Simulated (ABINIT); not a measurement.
Runs of ABINIT 10.8.3 (patched build) on ZrO2. The structure is tetragonal, space group P4_2/nmc (No. 137). Conventional cell: a = 3.596 Å, b = 3.596 Å, c = 5.177 Å, α = 90.00°, β = 90.00°, γ = 90.00°. Around Zr (site symmetry -4m2) lie 8 O at 2.08 to 2.37 Å. O (site symmetry 2mm) has 4 Zr at 2.08 to 2.37 Å as nearest neighbours. 

```csv
task,level,potentials or basis,k mesh,mesh quality,gap on the mesh (eV),pressure (GPa),largest force (eV/Å)
single point,LDA,JTH PAW LDA v2.0,6 × 6 × 4,not flagged,3.91,-8.2,0.09
band structure,LDA,JTH PAW LDA v2.0,7 × 7 × 5,not flagged,3.91,-8.2,0.09
single point,PBEsol,JTH PAW PBE v2.0,6 × 6 × 4,not flagged,(a),-2.5,0.06
band structure,RPBE,JTH PAW PBE v2.0,7 × 7 × 5,not flagged,(b),9.1,0.05
single point,LDA,JTH PAW LDA v2.0,4 × 4 × 3,coarse,3.91,-8.2,0.09
single point,LDA,JTH PAW LDA v2.0,9 × 9 × 6,not flagged,3.90,-8.2,0.09
band structure,PBE,JTH PAW PBE v2.0,7 × 7 × 5,not flagged,4.01,4.6,0.05
single point,PBE,JTH PAW PBE v2.0,3 × 3 × 2,coarse,4.01,4.8,0.05
```

Alike in all rows: no spin polarisation; cell as given; cutoff (eV) 626; smearing fermi-dirac 0.05 eV.

Task: Fill in the values left out.

Result: (a) 3.95; (b) 4.05.

Caveats: some runs use coarse meshes; an odd mesh through Γ misses points on the zone boundary, where band edges often lie (some runs); the PAW data sets were made with another functional, which shifts forces and pressure a little (some runs).

A k mesh can miss the band edges, and the runs leave out spin-orbit coupling on Zr.

Wall-clock times with 6 atoms in the input: PBE single point, 17 s; LDA single point (3 runs), 22 s to 1.9 min each; PBEsol single point, 68 s; PBE band structure, 2.3 min; LDA band structure, 2.9 min; RPBE band structure, 3.1 min. They ran on one thread of Arm Neoverse V2. Launch command: `abinit run.abi > log 2>&1`. The times give a sense of scale, and aren't a controlled comparison. The hosts were shared with other jobs.
